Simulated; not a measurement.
The system is MnSe.

```
Se Mn
1.0
     0.00000    2.73429    2.73429
     2.73429    0.00000    2.73429
     2.73429    2.73429    0.00000
Se Mn
1 1
Direct
  0.50000 0.50000 0.50000
  0.00000 0.00000 0.00000
```

The cell is a database's computed one.

```yaml
Program: an electronic-structure code
Task: relaxation of cell and atoms
Functional: BLYP
Potentials_or_basis: built-in PAW
Cutoff: "420 eV (not typed: the program's choice for these potentials)"
k_mesh: 8 × 8 × 8
Occupations: fermi-dirac, width 0.05 eV
Spin: collinear spin, ferromagnetic start
Starting_moments: "[0.0, 4.0] μB"
```

At the start: volume 20.44 Å³/atom.

Q: Where does the relaxation end?

A: It ends after 4 steps and the volume is 21.00 Å³/atom (+2.7 %); space group Fm-3m (No. 225, to 0.05 Å); moment 4.70 μB per cell.

The path:
```tsv
step	energy change (eV)	largest force (eV/Å)	volume (Å³)
1	0.0000	0.0000	40.89
2	-0.0048	0.0000	42.14
3	-0.0049	0.0000	42.00
4	-0.0051	0.0000	42.00
```

Final structure:
```
Se Mn
1.0
     0.00000    2.75903    2.75903
     2.75903    0.00000    2.75903
     2.75903    2.75903    0.00000
Se Mn
1 1
Direct
  0.50000 0.50000 0.50000
  0.00000 0.00000 0.00000
```

Caveat: the plane-wave basis is chosen anew once the cell has moved, so the energies of steps on either side of that aren't comparable; a cell with one magnetic atom can't hold antiferromagnetic order, which such compounds often take; the PAW data sets come from PBE, with cores solved anew for the run's functional, which leaves a small shift of forces and pressure.

The BLYP cell relaxation behind this (2 atoms in its input) took 7.8 s of wall time on 2 threads of Arm Neoverse V1, with a peak memory of 0.37 GiB. Command: `dft run input.yaml --threads 2 --pin off --max-ram 5632MiB --backend cpu --events-out ev --progress --plain --runs-dir out`. The host was shared, and the program was a development build.
